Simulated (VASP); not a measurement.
Wanted: an ASE script for a VASP 6.6.1 run.

```yaml
Task: relaxation of cell and atoms
Functional: optPBE-vdW
Potentials_or_basis: VASP PAW PBE potentials, release 64 (Te, Mg)
Cutoff: 600 eV
k_mesh: 7 × 7 × 4
Occupations: gaussian, width 0.05 eV
Spin: no spin polarisation
Optimiser: vasp
Further_INCAR_settings: ALGO = Fast; EDIFF = 1.00e-06; IBRION = 2; EDIFFG = -1.00e-02; NSW = 60; ISIF = 3
```

The structure of MgTe lies in MgTe.cif:

```cif
data_MgTe
_cell_length_a 4.52000000
_cell_length_b 4.52000000
_cell_length_c 7.33000000
_cell_angle_alpha 90.00000000
_cell_angle_beta 90.00000000
_cell_angle_gamma 120.00000000
_space_group_name_H-M_alt 'P1'
_space_group_name_Hall 'P 1'
_space_group_IT_number 1
loop_
_space_group_symop_operation_xyz
'x,y,z'
loop_
_atom_site_label
_atom_site_type_symbol
_atom_site_symmetry_multiplicity
_atom_site_Wyckoff_symbol
_atom_site_fract_x
_atom_site_fract_y
_atom_site_fract_z
_atom_site_occupancy
Te1 Te 1 a 0.6666666667 0.3333333333 0.8850000000 1
Te2 Te 1 a 0.3333333333 0.6666666667 0.3850000000 1
Mg1 Mg 1 a 0.6666666667 0.3333333333 0.5000000000 1
Mg2 Mg 1 a 0.3333333333 0.6666666667 0.0000000000 1
```

One way to write it, as run:

run.py

```python
from ase.calculators.vasp import Vasp
from ase.io import read

atoms = read('MgTe.cif')
calc = Vasp(
    directory='calc',
    xc='optpbe-vdw',
    pp='PBE',
    setups='recommended',
    prec='Accurate',
    encut=600,
    ediff=1e-06,
    ismear=0,
    sigma=0.05,
    lreal=False,
    lasph=True,
    nelm=80,
    algo='Fast',
    isif=3,
    lwave=False,
    lcharg=False,
    ibrion=2,
    nsw=60,
    ediffg=-0.01,
    kpts=[7, 7, 4],
    gamma=True,
)
atoms.calc = calc

print('energy (eV):', atoms.get_potential_energy())
print('free energy (eV):', atoms.get_potential_energy(force_consistent=True))
print('forces (eV/A):')
print(atoms.get_forces())
print('stress (eV/A^3, Voigt):', atoms.get_stress())
print('Fermi level (eV):', calc.get_fermi_level())
print('cell (A, degrees):', atoms.cell.cellpar())
print('volume (A^3):', atoms.get_volume())
print('scaled positions:')
print(atoms.get_scaled_positions())
```

Potentials or basis: VASP PAW PBE potentials, release 64 (Te, Mg).

Launch:

```bash
$ python run.py
```

Results of the run:

The relaxed volume is 34.51 Å³/atom. The relaxed cell is a = 4.603 Å, b = 4.603 Å, c = 7.523 Å, α = 90.00°, β = 90.00°, γ = 120.00°. The space group after relaxing (to 0.05 Å) is P6_3mc (No. 186). The energy gained by relaxing is 19.0 meV/atom, the ionic steps are 9 and the pressure after relaxing is 0.0 GPa. The band gap on the k mesh is 2.42 eV, direct.

Caveat: the PAW data sets were made with another functional, which shifts forces and pressure a little; spin-orbit coupling is left out, which moves the levels of the heavy elements.

It took 11 min on 1 thread of Intel(R) Xeon(R) Platinum 8488C (Sapphire Rapids), with other jobs on the host, peak memory 0.68 GiB.
